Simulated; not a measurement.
Crystal: Br.

```
Br
1.0
     3.36325   -2.32255    0.00000
     3.36325    2.32255    0.00000
     0.00000    0.00000    8.70230
Br
4
Direct
  0.36510 0.63490 0.39010
  0.13490 0.86510 0.89010
  0.63490 0.36510 0.60990
  0.86510 0.13490 0.10990
```

```yaml
Program: an electronic-structure code
Task: relaxation of cell and atoms
Functional: RPBE
Dispersion: D3(BJ)
Potentials_or_basis: built-in PAW
Cutoff: "420 eV (not typed: the program's choice for these potentials)"
k_mesh: 7 × 7 × 3
Occupations: fermi-dirac, width 0.05 eV
Spin: no spin polarisation
```

At the start: volume 33.99 Å³/atom.

Q: How do energy, volume and symmetry change on relaxing?

A: It ends after 10 steps and the volume is 24.94 Å³/atom (-26.6 %); space group Cmce (No. 64, to 0.05 Å).

Step by step:
```tsv
step	energy change (eV)	largest force (eV/Å)	volume (Å³)
1	0.0000	0.9044	135.95
2	-0.2974	0.4622	122.30
3	-0.4543	0.2668	111.43
4	-0.5316	0.2709	101.94
5	-0.5322	0.0714	94.52
6	-0.5678	0.0468	101.05
7	-0.5703	0.0383	98.98
8	-0.5759	0.0051	100.03
9	-0.5763	0.0011	99.76
10	-0.5743	0.0008	99.76
```

Final structure:
```xyz
4
Lattice="3.1242 -1.9143 0.0000 3.1242 1.9143 0.0000 0.0000 0.0000 8.3399" Properties=species:S:1:pos:R:3 pbc="T T T"
Br    3.1242    0.6569    3.1554
Br    3.1242    1.2573    7.3253
Br    3.1242   -0.6569    5.1845
Br    3.1242   -1.2573    1.0146
```

Caveat: the volume moved by over 15 %; the plane-wave basis is chosen anew once the cell has moved, so the energies of steps on either side of that aren't comparable; the volume moved by -27 % from the deposited cell, more than functionals usually miss; the PAW data sets come from PBE, with cores solved anew for the run's functional, which leaves a small shift of forces and pressure.

Run time: the RPBE+D3(BJ) cell relaxation behind this (4 atoms in its input) took 23 s on 2 threads of Intel Xeon Platinum 8259CL (Skylake/Cascade Lake), with a peak memory of 0.47 GiB. Command: `dft run input.yaml --threads 2 --pin off --max-ram 5632MiB --backend cpu --events-out ev --progress --plain --runs-dir out`. The host was shared, so the time is rough. The program was a development build.
